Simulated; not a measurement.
A plane-wave DFT run (scalar-relativistic PAW potentials unless the input names others): input and command.

```yaml
crystal:
  lattice:
    - [2.7768878507, 0.0, 0.0]
    - [0.0, 2.7768878507, 0.0]
    - [0.0, 0.0, 3.9162968663]
  atoms:
    - { symbol: Ti, position: [0.5, 0.5, 0.5] }
    - { symbol: Ga, position: [0.0, 0.0, 0.0] }
basis:
  ecutwfc: 420
kpoints:
  mp_grid: { grid: [16, 16, 10] }
hamiltonian:
  xc: PBE-sol
scf:
  occupations: { method: gaussian, width: 0.1 }
  max_iter: 50
output:
  forces: true
  eigenvalues: true
  stress: true
```

```bash
dft run input.yaml --threads 2 --pin off --max-ram 5120MiB --backend cpu --events-out ev --progress --plain --runs-dir out
```

Q: Will this input run?

A: The program refuses it, because of an unknown functional (hamiltonian.xc: "pbesol" → "PBE-sol"; the functional meant is spelt pbesol). With the sound run's settings it is accepted.

Abridged log:
```
Error: YAML parse error: error: line 14 column 7: hamiltonian.xc: unknown variant `PBE-sol`, expected one of `lda`, `lda-pw`, `pw92`, `pbe`, `pbesol`, `rpbe`, `revpbe`, `blyp`, `pbe0`, `revpbe0`, `b3lyp`, `b3lyp5`, `hse06`, `wpbeh`, `hiss`, `lc_wpbe`, `cam_b3lyp`, `hf`, `r2scan`, `r2scanh`, `r2scan0`, `r2scan50`
  --> <input>:14:7
   |
12 |   mp_grid: { grid: [16, 16, 10] }
13 | hamiltonian:
14 |   xc: PBE-sol
   |       ^ hamiltonian.xc: unknown variant `PBE-sol`, expected one of `lda`, `lda-pw`, `pw92`, `pbe`, `pbesol`, `rpbe`, `revpbe`, `blyp`, `pbe0`, `revpbe0`, `b3lyp`, `b3lyp5`, `hse06`, `wpbeh`, `hiss`, `lc_wpbe`, `cam_b3lyp`, `hf`, `r2scan`, `r2scanh`, `r2scan0`, `r2scan50`
15 | scf:
16 |   occupations: { method: gaussian, width: 0.1 }
   |
```